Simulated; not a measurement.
**GeSe: relaxation of cell and atoms with revPBE+D4**

GeSe:

```
Se Ge
1.0
     0.00000    2.80845    2.80845
     2.80845    0.00000    2.80845
     2.80845    2.80845    0.00000
Se Ge
1 1
Direct
  0.50000 0.50000 0.50000
  0.00000 0.00000 0.00000
```

Measurements of this composition are mostly on another form, of space group No. 62.

```json
{
 "Program": "unnamed code",
 "Task": "relaxation of cell and atoms",
 "Functional": "revPBE",
 "Dispersion": "D4",
 "Potentials or basis": "built-in PAW",
 "Cutoff": "420 eV (not typed: the program's choice for these potentials)",
 "k mesh": "8 × 8 × 8",
 "Occupations": "fermi-dirac, width 0.05 eV",
 "Spin": "no spin polarisation"
}
```

| Item | Value |
| --- | --- |
| Relaxed volume | 21.46 Å³/atom |
| Relaxed cell | a = 3.930 Å, b = 3.930 Å, c = 3.930 Å, α = 60.00°, β = 60.00°, γ = 60.00° |
| Space group after relaxing (to 0.05 Å) | Fm-3m (No. 225) |
| Energy gained by relaxing | 3.0 meV/atom |
| Ionic steps | 4 |
| Pressure after relaxing | 0.0 GPa |
| Band gap on the k mesh | 0.24 eV, direct |

The path:
```csv
step,energy change (eV),largest force (eV/Å),volume (Å³)
1,0.0000,0.0000,44.30
2,-0.0058,0.0000,43.18
3,-0.0061,0.0000,42.92
4,-0.0060,0.0000,42.92
```

Final structure:
```
CELL_PARAMETERS angstrom
0.00000 2.77899 2.77899
2.77899 0.00000 2.77899
2.77899 2.77899 0.00000
ATOMIC_POSITIONS crystal
Se 0.50000 0.50000 0.50000
Ge 0.00000 0.00000 0.00000
```

Levels at points of the mesh, in eV from the valence-band top:
| k point | band 11 | band 12 | band 13 | band 14 | band 15 | band 16 | band 17 | band 18 | band 19 |
| --- | --- | --- | --- | --- | --- | --- | --- | --- | --- |
| (0.00, 0.00, 0.00) | -15.23 | -5.35 | -2.48 | -2.48 | -2.48 | 4.15 | 4.15 | 4.15 | 5.87 |
| (0.00, 0.00, -0.50) | -13.66 | -9.75 | -2.24 | -2.24 | 0.00 | 0.24 | 0.54 | 0.54 | 9.50 |
| (0.00, -0.50, -0.50) | -13.31 | -7.38 | -6.71 | -4.41 | -4.41 | 2.64 | 5.79 | 5.79 | 7.19 |

Wall time 3.7 s on 2 threads of Intel(R) Xeon(R) Platinum 8488C (Sapphire Rapids), with other jobs on the host, peak memory 0.42 GiB.

Caveat: the plane-wave basis is chosen anew once the cell has moved, so the energies of steps on either side of that aren't comparable; the PAW data sets come from PBE, with cores solved anew for the run's functional, which leaves a small shift of forces and pressure. A k mesh can miss the band edges.
